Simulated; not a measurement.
The cell is COD entry 1528370, as deposited and not checked against the literature; nothing was relaxed.

Sr2NCl: DFT, PBE, all-electron PAW with datasets made for the crystal, scalar-relativistic.

```yaml
crystal:
  lattice:
    - [1.9442986176, 1.1225413302, 6.9659]
    - [-1.9442986176, 1.1225413302, 6.9659]
    - [0.0, -2.2450826605, 6.9659]
  atoms:
    - { symbol: Sr, position: [0.2308, 0.2308, 0.2308] }
    - { symbol: Sr, position: [0.7692, 0.7692, 0.7692] }
    - { symbol: "N", position: [0.5, 0.5, 0.5] }
    - { symbol: Cl, position: [0.0, 0.0, 0.0] }
kpoints:
  mp_grid: { grid: [8, 8, 8] }
  band_path:
    path:
      - [0.0, 0.0, 0.0]
      - [0.5, 0.5, 0.5]
      - [0.8160208667, 0.1839791333, 0.5]
      - [0.5, -0.1839791333, 0.1839791333]
      - [0.5, 0.0, 0.0]
      - [0.0, 0.0, 0.0]
      - [0.3419895667, -0.3419895667, 0.0]
      - [0.6580104333, 0.0, 0.3419895667]
      - [0.5, 0.0, 0.5]
    npoints: 8
scf:
  occupations: { method: fermi_dirac, width: 0.01 }
hamiltonian:
  xc: pbe
  pseudopotentials: { kind: all_electron, datasets: crystal }
output:
  forces: true
  stress: true
  eigenvalues: true
  efg: { contact_densities: true }
```

Output:

```
basis.fft_grid_basis auto: the FFT boxes are laid along the combinations [[1, 0, -1], [0, 1, -1], [0, 0, 1]] of the cell's own vectors, 3.889, 3.889 and 7.319 Å long. The dense box has 24×24×40 points. Along the cell's own vectors, as sized, it would have 40×40×40, 2.78 times as many. Of the 12 symmetry operations that the crystal satisfies within crystal.symmetry.tolerance (time reversal apart; of a slab, those that keep its plane) the dense box along the cell's own vectors carries 12, and the one as laid loses 8 of those. basis.fft_grid_basis: typed keeps the cell's own vectors: state it where this run's energies or levels are differenced outside the engine with another run's, or held beside a run that keeps those vectors.
hamiltonian.pseudopotentials.datasets: crystal makes datasets for this crystal and solves the spheres of its atoms anew in each pass: cutoff 260.0 eV, the density's 1040.0 eV; for an error of 0.50 meV an atom under PBE, 2.0 meV for the cell; an energy difference from a run of another recipe may be off by several times the error for the cell, under r2SCAN by more, where some 0.1 meV an atom stays at smaller errors; N in spheres of 1.238 Å, 5 of its electrons in bands; Cl in spheres of 1.376 Å, 7 of its electrons in bands; Sr in spheres of 1.376 Å, 10 of its electrons in bands
Sr: output.efg is read without spin–orbit coupling, which moves field gradients at and beside such atoms by some per cent and up to a factor of two; PAW files take it under magnetization.noncollinear and magnetization.spin_orbit
Engine: dft
Pseudopotentials: kind: all_electron
Pseudopotential: Sr, paw, valence charge 10, recommended cutoff 260 eV (normal), Koelling and Harmon's equation, gaussian nucleus
Pseudopotential: N, paw, valence charge 5, recommended cutoff 260 eV (normal), Koelling and Harmon's equation, gaussian nucleus
Pseudopotential: Cl, paw, valence charge 7, recommended cutoff 260 eV (normal), Koelling and Harmon's equation, gaussian nucleus
Functional definition: PBE
  parameter kappa = 0.804
  parameter beta = 0.06672455060314922
  exchange = pbe_x(kappa = kappa, mu = beta*pi^2/3)
  correlation = pbe_c(beta = beta)
Crystal: 4 atoms, lattice volume = 91.221 Å³
Basis set: ecut = 260 eV, 853 PW (Γ), FFT grids on a1−a3, a2−a3, a3, exchange–correlation on 48×48×80 points (8 copies of the dense FFT grid, shifted against one another)
Bands: 20, of which v1, the nominal top of the filled ones, is band 16 counted from 1 (15 counted from 0)
Symmetry: 12 space group operations
Space group: R-3m (ITA 166), of the structure as read, at distance tolerance 4.5e-5 Å
k-points: 65 of 512
Non-local potential: Sr, projectors of the file, l = 0: 2, l = 1: 2, l = 2: 2
Non-local potential: N, projectors of the file, l = 0: 1, l = 1: 2
Non-local potential: Cl, projectors of the file, l = 0: 1, l = 1: 1
PAW form: soft (Blöchl's): semilocal exchange-correlation on the pseudo side does not see the compensation charge
PAW one-centre angular grid: Sr, 110 points (default); XC on its mesh's 1893 points in the sphere
PAW one-centre angular grid: N, 110 points (default); XC on its mesh's 2027 points in the sphere
PAW one-centre angular grid: Cl, 110 points (default); XC on its mesh's 1981 points in the sphere
Initial density: superposition of atomic densities (neutral atoms: chi_scale 0, normalization atom)
Initial wavefunctions: pseudopotential atomic-orbital guess
Functional: x = pbe(κ = 0.804, μ = 0.2195149727645171), c = pbe(β = 0.06672455060314922)
iter 1 solved again at ethr=6.41e-2 eV; its pass at ethr=1.00e-1 eV (dr2=2.05e1 eV) is discarded
SCF iter   1: F=—  HF=-187096.898100 eV  |F-HF|=—  |Δ(HF+E_count)|=         —  Δρ=1.08e-1  dr2=2.05e1  ethr=6.41e-2  ⟨swp⟩=2.1  Hψ=6868  notcnv=0
preconditioner: auto → Resta (q_TF=auto, 2.291 Å⁻¹)  ε∞=3.1  [insulator: Δε(μ)=3.998 eV  Ē_g=14.331 eV  σ=0.010 eV  W_gap=1.00  n_scr=22 (ndim 8)  ℏωp=20.6 eV  f_vac=0.000  D(μ)=0.00/eV (n_scr^D=0)  ε∞_Penn≈3.1]
SCF iter   2: F=—  HF=-187092.786443 eV  |F-HF|=—  |Δ(HF+E_count)|=    4.11e0  Δρ=5.75e-2  dr2=2.43e0  ethr=6.40e-2  ⟨swp⟩=4.4  Hψ=3315  notcnv=0  defer=7
SCF iter   3: F=—  HF=-187092.222247 eV  |F-HF|=—  |Δ(HF+E_count)|=   5.64e-1  Δρ=1.79e-2  dr2=7.05e-1  ethr=7.59e-3  ⟨swp⟩=4.2  Hψ=3194  notcnv=0  defer=5
SCF iter   4: F=—  HF=-187092.075781 eV  |F-HF|=—  |Δ(HF+E_count)|=   1.46e-1  Δρ=9.82e-3  dr2=1.38e-1  ethr=2.20e-3  ⟨swp⟩=5.0  Hψ=3722  notcnv=1  defer=30
iter 5 solved again at ethr=3.24e-5 eV; its pass at ethr=4.30e-4 eV (dr2=1.04e-2 eV) is discarded
SCF iter   5: F=—  HF=-187092.061114 eV  |F-HF|=—  |Δ(HF+E_count)|=   1.47e-2  Δρ=3.06e-3  dr2=1.01e-2  ethr=3.24e-5  ⟨swp⟩=4.0  Hψ=5907  notcnv=0  defer=53
SCF iter   6: F=—  HF=-187092.060959 eV  |F-HF|=—  |Δ(HF+E_count)|=   1.55e-4  Δρ=6.19e-4  dr2=7.47e-4  ethr=3.15e-5  ⟨swp⟩=4.4  Hψ=3258  notcnv=0  defer=19
SCF iter   7: F=—  HF=-187092.061232 eV  |F-HF|=—  |Δ(HF+E_count)|=   2.74e-4  Δρ=2.09e-4  dr2=7.69e-5  ethr=2.33e-6  ⟨swp⟩=4.3  Hψ=3659  notcnv=0  defer=51
SCF iter   8: F=—  HF=-187092.061260 eV  |F-HF|=—  |Δ(HF+E_count)|=   2.77e-5  Δρ=3.76e-5  dr2=1.38e-6  ethr=2.40e-7  ⟨swp⟩=3.5  Hψ=2905  notcnv=0  defer=20
SCF iter   9: F=—  HF=-187092.061262 eV  |F-HF|=—  |Δ(HF+E_count)|=   2.49e-6  Δρ=2.39e-5  dr2=1.02e-6  ethr=4.31e-9  ⟨swp⟩=4.2  Hψ=3740  notcnv=0  defer=7
SCF iter  10: F=-187092.061262 eV  HF=-187092.061262 eV  |F-HF|=9.55e-9  |Δ(HF+E_count)|=   9.81e-8  Δρ=4.76e-6  dr2=3.45e-8  ethr=3.18e-9  ⟨swp⟩=3.1  Hψ=2546  notcnv=0  defer=7
SCF 1 converged in 10 iterations: F = -187092.061262 eV  dr2 = 3.45e-8
  Residual-converged pass: ⟨swp⟩=4.9  Hψ=4331  notcnv=0  max |occ|·‖R‖ = 6.7e-6 eV (tolerance 6.7e-6 eV)  dr2=2.83e-8  dr2_onsite=6.48e-9  max |Δocc| = 0.0e0
  greatest PAW one-centre occupation: 0.985 electrons in one spin orbital (limit 2), on the Sr atom at site 1 (counted from 0), in its partial waves of l = 0
NSCF: frozen V_eff on 65 k-points
SCF converged after 10 iterations
Free energy (F): -187092.061262 eV
Harris-Foulkes:  -187092.061262 eV  (|F-HF|=9.55e-9)
Internal energy: -187092.061262 eV  (E = F + TS)
E sigma→0 (E₀):  -187092.061262 eV
Past the cutoff: the bands carry plane waves up to 1.75 times it, of which those up to 1.5 times it add -0.000086 eV an atom, each by itself; the spheres take 0.000036 eV an atom off the energy for waves past 1.75 times it
By the cutoff:   a pressure is off by up to 0.004 GPa (1.2 times the spheres' own share and the shells' term, over an atom's volume, and 0.004 GPa: a bound that held against runs at twice the plane waves)
Past the cutoffs: a stress includes 0.0004 GPa for waves and charges beyond them, in addition to the slope of what the spheres take
In the spheres:  the bands' charges fall short by 7.5e-7 e at most (sound up to 1e-3)
Fermi energy:    9.865343 eV
--- Per-component energies (eV) ---
  The terms above E_closure are by the made datasets' own strengths, without shells solved beside the bands.
--- Forces (eV/Å), atoms counted from 1 ---
  atom   1  Sr     0.00000000     0.00000000    -0.07321017
  atom   2  Sr     0.00000000    -0.00000000     0.07321017
  atom   3  N     -0.00000000     0.00000000     0.00000000
  atom   4  Cl     0.00000000     0.00000000    -0.00000000
  max |Σ_I F_I| component: 2.78e-17 eV/Å
--- Stress (GPa, compression-positive) ---
        1.128335       0.000000       0.000000
        0.000000       1.128335      -0.000000
        0.000000      -0.000000       1.863070
  P = ⅓ Tr σ = 1.3732 GPa (13.732 kbar)
--- PAW observables at the nuclei: V_zz in 10²¹ V/m², potentials from the cell's mean, atoms counted from 1 ---
  atom   1  Sr V_zz =    +2.979502   η = 0.0000   by run symmetry: allowed
            electrostatic potential = -5509.368091 V   contact ρ = 401140.693879 e/Å³
  atom   2  Sr V_zz =    +2.979502   η = 0.0000   by run symmetry: allowed
            electrostatic potential = -5509.368091 V   contact ρ = 401140.693879 e/Å³
  atom   3  N  V_zz =    +0.922041   η = 0.0000   by run symmetry: allowed
            electrostatic potential = -516.875337 V   contact ρ = 1416.487002 e/Å³
  atom   4  Cl V_zz =    +1.597055   η = 0.0000   by run symmetry: allowed
            electrostatic potential = -1776.382480 V   contact ρ = 24118.420888 e/Å³
--- Band table (eV; the first three rows and the last of 65) ---
  k-point 0: bands = ["-24.9600", "-24.8674", "-8.1602", "-6.8408", "-6.8408", "-6.8291", "-6.7740", "-6.7470", "-6.7470", "-1.4885", "3.8845", "5.0149", "5.0149", "8.0459", "8.7642", "8.7642", "11.0121", "12.5057"]
  k-point 1: bands = ["-24.9512", "-24.8650", "-8.0879", "-7.0781", "-6.9607", "-6.8676", "-6.7886", "-6.7516", "-6.5299", "-1.4633", "3.9436", "4.7836", "4.9716", "8.1246", "8.5126", "8.7839", "11.5939", "12.6074"]
  k-point 2: bands = ["-24.9287", "-24.8604", "-7.9054", "-7.3630", "-7.1549", "-6.9254", "-6.8024", "-6.7689", "-6.4415", "-1.4033", "4.0469", "4.2620", "4.8683", "8.2147", "8.4334", "8.8296", "12.0293", "12.5008"]
  k-point 64: bands = ["-24.9575", "-24.8699", "-7.9333", "-7.5214", "-6.8406", "-6.8406", "-6.7473", "-6.7473", "-6.2763", "-1.5392", "3.9949", "5.0315", "5.0315", "7.5652", "8.6667", "8.6667", "11.9831", "12.8335"]
```

The run behind this (4 atoms in its input) took 44 s of wall time on one thread (processor not recorded). The program was a development build.
